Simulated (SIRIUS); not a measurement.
# Ag2S (Fm-3m) in SIRIUS: reference runs, part 2 of 4

SIRIUS 7.12.0.

## Step 3: Equation of state, PBEsol, 19.11 Å³/atom (volume scaled by 0.94)

sirius.json

```json
{
  "control": {
    "processing_unit": "cpu",
    "std_evp_solver_name": "lapack",
    "gen_evp_solver_name": "lapack",
    "verbosity": 2,
    "print_forces": false,
    "ortho_rf": true,
    "use_second_variation": true,
    "rmt_max": 3.0,
    "num_bands_to_print": 24,
    "save_wf": true
  },
  "parameters": {
    "electronic_structure_method": "full_potential_lapwlo",
    "xc_functionals": ["XC_GGA_X_PBE_SOL", "XC_GGA_C_PBE_SOL"],
    "core_relativity": "dirac",
    "valence_relativity": "iora",
    "num_fv_states": 37,
    "smearing": "fermi_dirac",
    "smearing_width": 0.0018374661,
    "pw_cutoff": 20,
    "gk_cutoff": 3.46,
    "lmax_apw": 10,
    "lmax_rho": 8,
    "lmax_pot": 8,
    "num_mag_dims": 0,
    "auto_rmt": 0,
    "ngridk": [7, 7, 7],
    "shiftk": [0, 0, 0],
    "num_dft_iter": 80,
    "energy_tol": 1e-07,
    "density_tol": 1e-05,
    "use_symmetry": true
  },
  "settings": {"tol_ne": 1e-10},
  "iterative_solver": {"type": "exact"},
  "mixer": {"type": "anderson", "beta": 0.5, "max_history": 8},
  "unit_cell": {
    "lattice_vectors": [[0.0, 5.7829687023, 5.7829687023], [5.7829687023, 0.0, 5.7829687023], [5.7829687023, 5.7829687023, 0.0]],
    "atom_types": ["Ag", "S"],
    "atom_files": {"Ag": "Ag.json", "S": "S.json"},
    "atoms": {"Ag": [[0.25, 0.25, 0.25], [0.75, 0.75, 0.75]], "S": [[0.0, 0.0, 0.0]]}
  }
}
```

Ag.json

```json
{
  "name": "silver",
  "symbol": "Ag",
  "number": 47,
  "mass": 107.8682,
  "rmin": 1e-06,
  "rmt": 2.54,
  "nrmt": 800,
  "rinf": 15.52,
  "core": "1s2s2p3s3p3d",
  "valence": [
    {"basis": [{"enu": -0.01, "dme": 0, "n": 0, "auto": 0}, {"enu": -0.01, "dme": 1, "n": 0, "auto": 0}]},
    {"l": 0, "n": 1, "basis": [{"enu": 0.09, "dme": 0, "n": 0, "auto": 0}]},
    {"l": 1, "n": 2, "basis": [{"enu": 0.09, "dme": 0, "n": 0, "auto": 0}]},
    {"l": 2, "n": 3, "basis": [{"enu": 0.0851, "dme": 0, "n": 0, "auto": 0}]},
    {"l": 3, "n": 4, "basis": [{"enu": 0.09, "dme": 0, "n": 0, "auto": 0}]}
  ],
  "lo": [
    {"l": 0, "basis": [{"enu": 0.09, "dme": 0, "n": 0, "auto": 0}, {"enu": 0.09, "dme": 1, "n": 0, "auto": 0}]},
    {
      "l": 0,
      "basis": [{"enu": -3.2197, "dme": 0, "n": 4, "auto": 1}, {"enu": -3.2197, "dme": 1, "n": 4, "auto": 1}]
    },
    {
      "l": 0,
      "basis": [{"enu": -3.2197, "dme": 1, "n": 4, "auto": 1}, {"enu": 0.09, "dme": 0, "n": 0, "auto": 0}]
    },
    {"l": 0, "basis": [{"enu": 0.09, "dme": 0, "n": 0, "auto": 0}, {"enu": 2.57, "dme": 0, "n": 0, "auto": 0}]},
    {"l": 1, "basis": [{"enu": 0.09, "dme": 0, "n": 0, "auto": 0}, {"enu": 0.09, "dme": 1, "n": 0, "auto": 0}]},
    {
      "l": 1,
      "basis": [{"enu": -1.8895, "dme": 0, "n": 4, "auto": 1}, {"enu": -1.8895, "dme": 1, "n": 4, "auto": 1}]
    },
    {
      "l": 1,
      "basis": [{"enu": -1.8895, "dme": 1, "n": 4, "auto": 1}, {"enu": 0.09, "dme": 0, "n": 0, "auto": 0}]
    },
    {"l": 1, "basis": [{"enu": 0.09, "dme": 0, "n": 0, "auto": 0}, {"enu": 2.942, "dme": 0, "n": 0, "auto": 0}]},
    {
      "l": 2,
      "basis": [{"enu": 0.0851, "dme": 0, "n": 0, "auto": 0}, {"enu": 0.0851, "dme": 1, "n": 0, "auto": 0}]
    },
    {
      "l": 2,
      "basis": [{"enu": 0.0851, "dme": 1, "n": 0, "auto": 0}, {"enu": 0.0851, "dme": 2, "n": 0, "auto": 0}]
    },
    {
      "l": 2,
      "basis": [{"enu": 0.0851, "dme": 0, "n": 0, "auto": 0}, {"enu": 2.5031, "dme": 0, "n": 0, "auto": 0}]
    },
    {"l": 3, "basis": [{"enu": 0.09, "dme": 0, "n": 0, "auto": 0}, {"enu": 0.09, "dme": 1, "n": 0, "auto": 0}]},
    {"l": 3, "basis": [{"enu": 0.09, "dme": 0, "n": 0, "auto": 0}, {"enu": 2.787, "dme": 0, "n": 0, "auto": 0}]}
  ],
  "free_atom": [... radial grid and density of the free atom, the start of the SCF ...]
}
```

S.json

```json
{
  "name": "sulphur",
  "symbol": "S",
  "number": 16,
  "mass": 32.065,
  "rmin": 1e-06,
  "rmt": 2.29,
  "nrmt": 800,
  "rinf": 13.52,
  "core": "1s2s",
  "valence": [
    {"basis": [{"enu": -0.01, "dme": 0, "n": 0, "auto": 0}, {"enu": -0.01, "dme": 1, "n": 0, "auto": 0}]},
    {"l": 0, "n": 1, "basis": [{"enu": -0.0466, "dme": 0, "n": 0, "auto": 0}]},
    {"l": 1, "n": 2, "basis": [{"enu": 0.09, "dme": 0, "n": 0, "auto": 0}]},
    {"l": 2, "n": 3, "basis": [{"enu": 0.09, "dme": 0, "n": 0, "auto": 0}]},
    {"l": 3, "n": 4, "basis": [{"enu": 0.09, "dme": 0, "n": 0, "auto": 0}]}
  ],
  "lo": [
    {
      "l": 0,
      "basis": [{"enu": -0.0466, "dme": 0, "n": 0, "auto": 0}, {"enu": -0.0466, "dme": 1, "n": 0, "auto": 0}]
    },
    {
      "l": 0,
      "basis": [{"enu": -0.0466, "dme": 1, "n": 0, "auto": 0}, {"enu": -0.0466, "dme": 2, "n": 0, "auto": 0}]
    },
    {
      "l": 0,
      "basis": [{"enu": -0.0466, "dme": 0, "n": 0, "auto": 0}, {"enu": 2.2417, "dme": 0, "n": 0, "auto": 0}]
    },
    {"l": 1, "basis": [{"enu": 0.09, "dme": 0, "n": 0, "auto": 0}, {"enu": 0.09, "dme": 1, "n": 0, "auto": 0}]},
    {
      "l": 1,
      "basis": [{"enu": -5.3982, "dme": 0, "n": 2, "auto": 1}, {"enu": -5.3982, "dme": 1, "n": 2, "auto": 1}]
    },
    {
      "l": 1,
      "basis": [{"enu": -5.3982, "dme": 1, "n": 2, "auto": 1}, {"enu": 0.09, "dme": 0, "n": 0, "auto": 0}]
    },
    {"l": 1, "basis": [{"enu": 0.09, "dme": 0, "n": 0, "auto": 0}, {"enu": 3.5987, "dme": 0, "n": 0, "auto": 0}]},
    {"l": 2, "basis": [{"enu": 0.09, "dme": 0, "n": 0, "auto": 0}, {"enu": 0.09, "dme": 1, "n": 0, "auto": 0}]},
    {"l": 2, "basis": [{"enu": 0.09, "dme": 1, "n": 0, "auto": 0}, {"enu": 0.09, "dme": 2, "n": 0, "auto": 0}]},
    {"l": 2, "basis": [{"enu": 0.09, "dme": 0, "n": 0, "auto": 0}, {"enu": 3.0648, "dme": 0, "n": 0, "auto": 0}]},
    {"l": 3, "basis": [{"enu": 0.09, "dme": 0, "n": 0, "auto": 0}, {"enu": 0.09, "dme": 1, "n": 0, "auto": 0}]}
  ],
  "free_atom": [... radial grid and density of the free atom, the start of the SCF ...]
}
```

sirius_start.json

```json
{
  "control": {
    "processing_unit": "cpu",
    "std_evp_solver_name": "lapack",
    "gen_evp_solver_name": "lapack",
    "verbosity": 1,
    "print_forces": false,
    "ortho_rf": true,
    "use_second_variation": true,
    "rmt_max": 3.0,
    "num_bands_to_print": 24,
    "save_wf": false
  },
  "parameters": {
    "electronic_structure_method": "full_potential_lapwlo",
    "xc_functionals": ["XC_LDA_X", "XC_LDA_C_PW"],
    "core_relativity": "dirac",
    "valence_relativity": "iora",
    "num_fv_states": 37,
    "smearing": "fermi_dirac",
    "smearing_width": 0.0055123983,
    "pw_cutoff": 20,
    "gk_cutoff": 2.77,
    "lmax_apw": 10,
    "lmax_rho": 8,
    "lmax_pot": 8,
    "num_mag_dims": 0,
    "auto_rmt": 0,
    "ngridk": [3, 3, 3],
    "shiftk": [0, 0, 0],
    "num_dft_iter": 30,
    "energy_tol": 0.01,
    "density_tol": 0.05,
    "use_symmetry": true
  },
  "settings": {"tol_ne": 1e-10},
  "iterative_solver": {"type": "exact"},
  "mixer": {"type": "anderson", "beta": 0.5, "max_history": 8},
  "unit_cell": {
    "lattice_vectors": [[0.0, 5.7829687023, 5.7829687023], [5.7829687023, 0.0, 5.7829687023], [5.7829687023, 5.7829687023, 0.0]],
    "atom_types": ["Ag", "S"],
    "atom_files": {"Ag": "Ag.json", "S": "S.json"},
    "atoms": {"Ag": [[0.25, 0.25, 0.25], [0.75, 0.75, 0.75]], "S": [[0.0, 0.0, 0.0]]}
  }
}
```

Potentials or basis: all-electron FP-LAPW, apw+lo standard.

Command:

```
$ OMP_NUM_THREADS=1 sirius.scf --input=sirius_start.json --output=start.json
$ OMP_NUM_THREADS=1 sirius.scf --input=sirius.json --output=output.json --task=1
```

Wall time 72 s (1 thread of Arm Neoverse V1, shared host); peak memory 0.51 GiB.

Results (log left out):

```
Free energy                                       : -300091.3617 eV
Band gap on the k mesh                            : none (metal or under the smearing width)
All electrons inside the program's atomic spheres : Ag 45.80; S 14.74 (radii Ag 2.54, S 2.29 bohr)
```

## Step 4: Equation of state, PBEsol, 19.51 Å³/atom (volume scaled by 0.96)

sirius.json: that of step 3 with these lines changed.

```diff
@@ -39,3 +39,3 @@
   "unit_cell": {
-    "lattice_vectors": [[0.0, 5.7829687023, 5.7829687023], [5.7829687023, 0.0, 5.7829687023], [5.7829687023, 5.7829687023, 0.0]],
+    "lattice_vectors": [[0.0, 5.8236951758, 5.8236951758], [5.8236951758, 0.0, 5.8236951758], [5.8236951758, 5.8236951758, 0.0]],
     "atom_types": ["Ag", "S"],
```

Ag.json

```json
{
  "name": "silver",
  "symbol": "Ag",
  "number": 47,
  "mass": 107.8682,
  "rmin": 1e-06,
  "rmt": 2.54,
  "nrmt": 800,
  "rinf": 15.52,
  "core": "1s2s2p3s3p3d",
  "valence": [
    {"basis": [{"enu": -0.02, "dme": 0, "n": 0, "auto": 0}, {"enu": -0.02, "dme": 1, "n": 0, "auto": 0}]},
    {"l": 0, "n": 1, "basis": [{"enu": 0.08, "dme": 0, "n": 0, "auto": 0}]},
    {"l": 1, "n": 2, "basis": [{"enu": 0.08, "dme": 0, "n": 0, "auto": 0}]},
    {"l": 2, "n": 3, "basis": [{"enu": 0.0751, "dme": 0, "n": 0, "auto": 0}]},
    {"l": 3, "n": 4, "basis": [{"enu": 0.08, "dme": 0, "n": 0, "auto": 0}]}
  ],
  "lo": [
    {"l": 0, "basis": [{"enu": 0.08, "dme": 0, "n": 0, "auto": 0}, {"enu": 0.08, "dme": 1, "n": 0, "auto": 0}]},
    {
      "l": 0,
      "basis": [{"enu": -3.2297, "dme": 0, "n": 4, "auto": 1}, {"enu": -3.2297, "dme": 1, "n": 4, "auto": 1}]
    },
    {
      "l": 0,
      "basis": [{"enu": -3.2297, "dme": 1, "n": 4, "auto": 1}, {"enu": 0.08, "dme": 0, "n": 0, "auto": 0}]
    },
    {"l": 0, "basis": [{"enu": 0.08, "dme": 0, "n": 0, "auto": 0}, {"enu": 2.56, "dme": 0, "n": 0, "auto": 0}]},
    {"l": 1, "basis": [{"enu": 0.08, "dme": 0, "n": 0, "auto": 0}, {"enu": 0.08, "dme": 1, "n": 0, "auto": 0}]},
    {
      "l": 1,
      "basis": [{"enu": -1.8995, "dme": 0, "n": 4, "auto": 1}, {"enu": -1.8995, "dme": 1, "n": 4, "auto": 1}]
    },
    {
      "l": 1,
      "basis": [{"enu": -1.8995, "dme": 1, "n": 4, "auto": 1}, {"enu": 0.08, "dme": 0, "n": 0, "auto": 0}]
    },
    {"l": 1, "basis": [{"enu": 0.08, "dme": 0, "n": 0, "auto": 0}, {"enu": 2.932, "dme": 0, "n": 0, "auto": 0}]},
    {
      "l": 2,
      "basis": [{"enu": 0.0751, "dme": 0, "n": 0, "auto": 0}, {"enu": 0.0751, "dme": 1, "n": 0, "auto": 0}]
    },
    {
      "l": 2,
      "basis": [{"enu": 0.0751, "dme": 1, "n": 0, "auto": 0}, {"enu": 0.0751, "dme": 2, "n": 0, "auto": 0}]
    },
    {
      "l": 2,
      "basis": [{"enu": 0.0751, "dme": 0, "n": 0, "auto": 0}, {"enu": 2.4931, "dme": 0, "n": 0, "auto": 0}]
    },
    {"l": 3, "basis": [{"enu": 0.08, "dme": 0, "n": 0, "auto": 0}, {"enu": 0.08, "dme": 1, "n": 0, "auto": 0}]},
    {"l": 3, "basis": [{"enu": 0.08, "dme": 0, "n": 0, "auto": 0}, {"enu": 2.777, "dme": 0, "n": 0, "auto": 0}]}
  ],
  "free_atom": [... radial grid and density of the free atom, the start of the SCF ...]
}
```

S.json

```json
{
  "name": "sulphur",
  "symbol": "S",
  "number": 16,
  "mass": 32.065,
  "rmin": 1e-06,
  "rmt": 2.29,
  "nrmt": 800,
  "rinf": 13.52,
  "core": "1s2s",
  "valence": [
    {"basis": [{"enu": -0.02, "dme": 0, "n": 0, "auto": 0}, {"enu": -0.02, "dme": 1, "n": 0, "auto": 0}]},
    {"l": 0, "n": 1, "basis": [{"enu": -0.0566, "dme": 0, "n": 0, "auto": 0}]},
    {"l": 1, "n": 2, "basis": [{"enu": 0.08, "dme": 0, "n": 0, "auto": 0}]},
    {"l": 2, "n": 3, "basis": [{"enu": 0.08, "dme": 0, "n": 0, "auto": 0}]},
    {"l": 3, "n": 4, "basis": [{"enu": 0.08, "dme": 0, "n": 0, "auto": 0}]}
  ],
  "lo": [
    {
      "l": 0,
      "basis": [{"enu": -0.0566, "dme": 0, "n": 0, "auto": 0}, {"enu": -0.0566, "dme": 1, "n": 0, "auto": 0}]
    },
    {
      "l": 0,
      "basis": [{"enu": -0.0566, "dme": 1, "n": 0, "auto": 0}, {"enu": -0.0566, "dme": 2, "n": 0, "auto": 0}]
    },
    {
      "l": 0,
      "basis": [{"enu": -0.0566, "dme": 0, "n": 0, "auto": 0}, {"enu": 2.2317, "dme": 0, "n": 0, "auto": 0}]
    },
    {"l": 1, "basis": [{"enu": 0.08, "dme": 0, "n": 0, "auto": 0}, {"enu": 0.08, "dme": 1, "n": 0, "auto": 0}]},
    {
      "l": 1,
      "basis": [{"enu": -5.4082, "dme": 0, "n": 2, "auto": 1}, {"enu": -5.4082, "dme": 1, "n": 2, "auto": 1}]
    },
    {
      "l": 1,
      "basis": [{"enu": -5.4082, "dme": 1, "n": 2, "auto": 1}, {"enu": 0.08, "dme": 0, "n": 0, "auto": 0}]
    },
    {"l": 1, "basis": [{"enu": 0.08, "dme": 0, "n": 0, "auto": 0}, {"enu": 3.5887, "dme": 0, "n": 0, "auto": 0}]},
    {"l": 2, "basis": [{"enu": 0.08, "dme": 0, "n": 0, "auto": 0}, {"enu": 0.08, "dme": 1, "n": 0, "auto": 0}]},
    {"l": 2, "basis": [{"enu": 0.08, "dme": 1, "n": 0, "auto": 0}, {"enu": 0.08, "dme": 2, "n": 0, "auto": 0}]},
    {"l": 2, "basis": [{"enu": 0.08, "dme": 0, "n": 0, "auto": 0}, {"enu": 3.0548, "dme": 0, "n": 0, "auto": 0}]},
    {"l": 3, "basis": [{"enu": 0.08, "dme": 0, "n": 0, "auto": 0}, {"enu": 0.08, "dme": 1, "n": 0, "auto": 0}]}
  ],
  "free_atom": [... radial grid and density of the free atom, the start of the SCF ...]
}
```

sirius_start.json: that of step 3 with these lines changed.

```diff
@@ -39,3 +39,3 @@
   "unit_cell": {
-    "lattice_vectors": [[0.0, 5.7829687023, 5.7829687023], [5.7829687023, 0.0, 5.7829687023], [5.7829687023, 5.7829687023, 0.0]],
+    "lattice_vectors": [[0.0, 5.8236951758, 5.8236951758], [5.8236951758, 0.0, 5.8236951758], [5.8236951758, 5.8236951758, 0.0]],
     "atom_types": ["Ag", "S"],
```

Command:

```
$ OMP_NUM_THREADS=1 sirius.scf --input=sirius_start.json --output=start.json
$ OMP_NUM_THREADS=1 sirius.scf --input=sirius.json --output=output.json --task=1
```

It took 72 s on 1 thread of Arm Neoverse V1, shared host; peak memory 0.52 GiB.

It converged, with:

* Free energy: -300091.3451 eV
* Band gap on the k mesh: none (metal or under the smearing width)
* All electrons inside the program's atomic spheres: Ag 45.78; S 14.72 (radii Ag 2.54, S 2.29 bohr)

(Continued in part 3 of 4.)
